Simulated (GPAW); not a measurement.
The system is SnSe2.

```
Sn Se
1.0
     3.81100    0.00000    0.00000
    -1.90550    3.30042    0.00000
     0.00000    0.00000    6.13600
Sn Se
1 2
Direct
  0.00000 0.00000 0.00000
  0.66667 0.33333 0.75100
  0.33333 0.66667 0.24900
```

```yaml
Program: GPAW 26.7.0
Task: relaxation of cell and atoms
Functional: RPBE
Dispersion: D4
Potentials_or_basis: the program's PAW data sets (release 1.2.1) made for this functional
Cutoff: 600 eV
Basis: pw
k_mesh: 6 × 6 × 3
Occupations: fermi-dirac, width 0.05 eV
Spin: no spin polarisation
```

At the start: pressure 2.1 GPa; volume 25.73 Å³/atom.

Question: How do energy, volume and symmetry change on relaxing?

Answer: Over 13 steps the energy falls by 21.3 meV/atom and the volume is 24.92 Å³/atom (-3.1 %); space group P-3m1 (No. 164, to 0.05 Å).

The path:
```tsv
step	energy change (eV)	largest force (eV/Å)	pressure (GPa)	volume (Å³)
1	0.0000	0.7781	2.12	77.18
2	-0.0202	0.5991	1.31	77.55
3	-0.0467	0.1101	-0.76	78.48
4	-0.0478	0.0744	-0.85	78.41
5	-0.0526	0.0364	-0.84	77.60
6	-0.0551	0.0527	-0.49	76.74
7	-0.0566	0.0120	-0.03	76.04
8	-0.0572	0.0250	0.19	75.80
9	-0.0582	0.0686	0.39	75.55
10	-0.0600	0.1088	0.56	75.17
11	-0.0621	0.1094	0.55	74.77
12	-0.0635	0.0599	0.28	74.67
13	-0.0638	0.0144	0.05	74.77
```

Final structure:
```xyz
3
Lattice="3.8109 0.0000 0.0000 -1.9055 3.3004 0.0000 0.0000 0.0000 5.9447" Properties=species:S:1:pos:R:3 pbc="T T T"
Sn    0.0000    0.0000    0.0000
Se    1.9055    1.1001    4.3527
Se    0.0000    2.2002    1.5920
```

Caveat: the real-space grid changes only in steps as the cell moves.

Cost: the RPBE+D4 cell relaxation behind this (3 atoms in its input) needed 5.8 min of wall time on one thread of Arm Neoverse V1. The host was shared with other jobs.
